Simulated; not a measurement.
## Density of states of CrSe

```cif
data_structure
_symmetry_space_group_name_H-M 'P6_3/mmc'
_symmetry_Int_Tables_number 194
_cell_length_a 3.6840
_cell_length_b 3.6840
_cell_length_c 6.0190
_cell_angle_alpha 90.000
_cell_angle_beta 90.000
_cell_angle_gamma 120.000
_cell_volume 70.74
loop_
_atom_site_label
_atom_site_type_symbol
_atom_site_symmetry_multiplicity
_atom_site_Wyckoff_symbol
_atom_site_fract_x
_atom_site_fract_y
_atom_site_fract_z
_atom_site_occupancy
Cr1 Cr 2 a 0.00000 0.00000 0.00000 1
Se1 Se 2 c 0.33333 0.66667 0.25000 1
```

The runs use the primitive cell with vectors (3.684, 0.000, 0.000), (-1.842, 3.190, 0.000), (0.000, 0.000, 6.019) Å, to which the k mesh refers.

The cell is COD entry 9008890, as deposited and not checked against the literature; nothing was relaxed.

Runs of this kind can end on a higher state of the open shell or of the magnetic order, so this needn't be the ground state of the method.

The calculation used DFT, PBE, all-electron LAPW, scalar-relativistic.

The runs use a Γ-centred 11×11×6 k mesh, Fermi–Dirac smearing of 0.05 eV, basis error target 1 meV/atom, spin-polarised from start moments Cr1 3, Cr2 3 μB, ending with a cell moment of 7.10 μB.

Q: Which of the resolved shells contributes most within 0.3 eV of the Fermi level?

A: Cr 3d, with 75 % of all states there; Se 4p follows with 16 %.

Q: Tabulate the density of states.

A: States per eV and cell, averaged over 0.6 eV, from -7.6 to 5.4 eV, with energies (bin centres) from the Fermi level; empty bins are left out. The partial columns, the largest 3 alone, are projections on Löwdin-orthogonalised atomic shells (those that the program's projection atoms carry: the occupied ones and, for some elements, an empty d or f shell; other empty shells have no column), summed over atoms of an element and both spins. Weights on diffuse s and p shells depend on that basis and aren't pure angular character.
```json
{"E (eV)": "-7.4", "spin-up": "0.13", "spin-down": "0.00", "Cr 3d": "0.02", "Se 4p": "0.08", "Cr 4s": "0.02"}
{"E (eV)": "-6.8", "spin-up": "1.23", "spin-down": "0.30", "Cr 3d": "0.21", "Se 4p": "1.05", "Cr 4s": "0.22"}
{"E (eV)": "-6.2", "spin-up": "1.27", "spin-down": "1.55", "Cr 3d": "0.35", "Se 4p": "2.08", "Cr 4s": "0.30"}
{"E (eV)": "-5.6", "spin-up": "0.76", "spin-down": "1.04", "Cr 3d": "0.25", "Se 4p": "1.36", "Cr 4s": "0.12"}
{"E (eV)": "-5.0", "spin-up": "1.61", "spin-down": "0.83", "Cr 3d": "0.49", "Se 4p": "1.78", "Cr 4s": "0.09"}
{"E (eV)": "-4.4", "spin-up": "3.48", "spin-down": "1.49", "Cr 3d": "1.49", "Se 4p": "3.32", "Cr 4s": "0.06"}
{"E (eV)": "-3.8", "spin-up": "1.19", "spin-down": "3.19", "Cr 3d": "1.19", "Se 4p": "3.09", "Cr 4s": "0.03"}
{"E (eV)": "-3.2", "spin-up": "0.33", "spin-down": "1.15", "Cr 3d": "0.45", "Se 4p": "1.00", "Cr 4s": "0.00"}
{"E (eV)": "-2.6", "spin-up": "1.01", "spin-down": "0.38", "Cr 3d": "0.98", "Se 4p": "0.38", "Cr 4s": "0.01"}
{"E (eV)": "-2.0", "spin-up": "2.42", "spin-down": "0.08", "Cr 3d": "2.31", "Se 4p": "0.14", "Cr 4s": "0.02"}
{"E (eV)": "-1.4", "spin-up": "4.90", "spin-down": "0.00", "Cr 3d": "4.44", "Se 4p": "0.33", "Cr 4s": "0.06"}
{"E (eV)": "-0.8", "spin-up": "2.56", "spin-down": "0.10", "Cr 3d": "2.23", "Se 4p": "0.31", "Cr 4s": "0.04"}
{"E (eV)": "-0.2", "spin-up": "2.12", "spin-down": "0.78", "Cr 3d": "2.21", "Se 4p": "0.43", "Cr 4s": "0.04"}
{"E (eV)": "0.4", "spin-up": "1.30", "spin-down": "1.25", "Cr 3d": "1.87", "Se 4p": "0.44", "Cr 4s": "0.04"}
{"E (eV)": "1.0", "spin-up": "1.75", "spin-down": "2.56", "Cr 3d": "3.20", "Se 4p": "0.76", "Cr 4s": "0.11"}
{"E (eV)": "1.6", "spin-up": "0.60", "spin-down": "3.97", "Cr 3d": "3.87", "Se 4p": "0.42", "Cr 4s": "0.08"}
{"E (eV)": "2.2", "spin-up": "0.03", "spin-down": "4.00", "Cr 3d": "3.46", "Se 4p": "0.26", "Cr 4s": "0.11"}
{"E (eV)": "2.8", "spin-up": "0.27", "spin-down": "2.58", "Cr 3d": "1.93", "Se 4p": "0.44", "Cr 4s": "0.20"}
{"E (eV)": "3.4", "spin-up": "0.67", "spin-down": "1.46", "Cr 3d": "0.95", "Se 4p": "0.42", "Cr 4s": "0.39"}
{"E (eV)": "4.0", "spin-up": "0.82", "spin-down": "0.32", "Cr 3d": "0.09", "Se 4p": "0.15", "Cr 4s": "0.38"}
{"E (eV)": "4.6", "spin-up": "1.22", "spin-down": "0.79", "Cr 3d": "0.14", "Se 4p": "0.24", "Cr 4s": "0.59"}
{"E (eV)": "5.2", "spin-up": "0.59", "spin-down": "0.95", "Cr 3d": "0.10", "Se 4p": "0.17", "Cr 4s": "0.43"}
```

Run time: the run behind this (4 atoms in its input) took 2.4 min (wall time) on one thread (processor not recorded). The program was a development build.
